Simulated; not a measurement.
The system is NaBi.

```
Bi Na
1.0
     3.40520    0.00000    0.00000
     0.00000    3.40520    0.00000
     0.00000    0.00000    4.86714
Bi Na
1 1
Direct
  0.00000 0.00000 0.00000
  0.50000 0.50000 0.50000
```

The cell is a database's computed one.

Base run:

| Item | Value |
| --- | --- |
| Program | unnamed code |
| Functional | r2SCAN |
| Potentials or basis | all-electron LAPW, scalar-relativistic |
| Cutoff | 163 eV (chosen from the basis error) |
| Basis error allowed | 0.001 eV/atom |
| k mesh | 8 × 8 × 6 |
| Occupations | fermi-dirac, width 0.05 eV |
| Spin | no spin polarisation |

Its results: pressure 0.0 GPa.

Question: The run is repeated on the same cell with these changes: functional from r2SCAN to RPBE. What comes out?

Answer: Pressure 2.1 GPa.

Run times: of two timed runs behind this (inputs of 2 atoms), the shorter needed 12 s of wall time and the longer 15 s, on one thread of Intel Xeon Platinum 8488C (Sapphire Rapids). The hosts were shared with other jobs. The program was a development build.
